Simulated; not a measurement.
# Comparing deformations in NiO₂

Theory: DFT r2SCAN, scalar-relativistic, plane waves, PAW. Cutoff 500 eV, Γ-centred 12×12×6 k-points, Gaussian smearing of 0.05 eV. No spin polarisation. A magnetic state may lie lower. Energies are free energies at this smearing, counted from the undisturbed cell; pressure is positive in compression.

The undisturbed cell (relaxed at this level; it needn't be the usual structure):

```
Ni O
1.0
     2.77624    0.00000    0.00000
    -1.38812    2.40429    0.00000
     0.00000    0.00000    4.60700
Ni O
1 2
Direct
  0.00000 0.00000 0.50000
  0.66667 0.33333 0.70390
  0.33333 0.66667 0.29610
```

The cell holds layers and no dispersion correction was added, so their binding is poorly described.

The cell is strained by ε times a Voigt pattern (xx, yy, zz, yz, xz, xy; engineering shear) with fractional coordinates fixed. τ = (1/V0) dE/dε comes from the stress tensor. Of each scan, only the three points used here are listed.

| pattern | ε | τ (GPa) |
| --- | --- | --- |
| (0, 0, 0, 0, 0, 1) | -0.0050 | -0.82 |
| (0, 0, 0, 0, 0, 1) | 0.0000 | 0.00 |
| (0, 0, 0, 0, 0, 1) | 0.0050 | 0.82 |
| (0, 0, 0, 1, 0, 0) | -0.0100 | -1.51 |
| (0, 0, 0, 1, 0, 0) | 0.0000 | 0.00 |
| (0, 0, 0, 1, 0, 0) | 0.0050 | 0.76 |

Question: Which constants do the scans give, and which deformation costs least for the same size of strain tensor?

Answer: The slope dτ/dε at zero (parabola through three points) is pᵀCp: (0, 0, 0, 0, 0, 1) gives C66 = 164 GPa; (0, 0, 0, 1, 0, 0) gives C44 = 152 GPa. The size of the strain tensor, ε:ε, is ε² times 0.5, 0.5. Per unit of it the stiffnesses are 328, 304 GPa, so (0, 0, 0, 1, 0, 0) is the softest of these: at ε:ε = (1 %)² the quadratic term costs 0.97 meV/atom against 1.05 for the stiffest. These are clamped-ion values.

Forces appear on the atoms along this scan, and letting them relax would lower the energy and soften the response.

Cost: 14 runs of about 15 core-minutes in all, on AMD EPYC (Zen 3) (shared hosts).